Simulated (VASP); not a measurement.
The system is AlAs.

```xyz
2
Lattice="0.0000 2.8304 2.8304 2.8304 0.0000 2.8304 2.8304 2.8304 0.0000" Properties=species:S:1:pos:R:3 pbc="T T T"
As    4.2456    4.2456    4.2456
Al    0.0000    0.0000    0.0000
```

Base run:

```yaml
Program: VASP 6.6.1
Functional: PBE
Potentials_or_basis: VASP PAW PBE potentials, release 64 (As, Al)
Cutoff: 520 eV
k_mesh: 6 × 6 × 6
Occupations: gaussian, width 0.02 eV
Spin: spin-orbit coupling, no magnetisation
```

Its results: pressure 2.8 GPa.

Question: The run is repeated on the same cell with these changes: functional from PBE to LDA; potentials or basis from VASP PAW PBE potentials, release 64 (As, Al) to VASP PAW LDA potentials, release 64 (As, Al). What comes out?

Answer: Pressure -0.9 GPa.

Of two timed runs behind this (inputs of 2 atoms), the shorter took 2.4 min of wall time and the longer 2.9 min, on 2 MPI ranks of Intel Xeon Platinum 8375C (Ice Lake). The hosts were shared with other jobs.
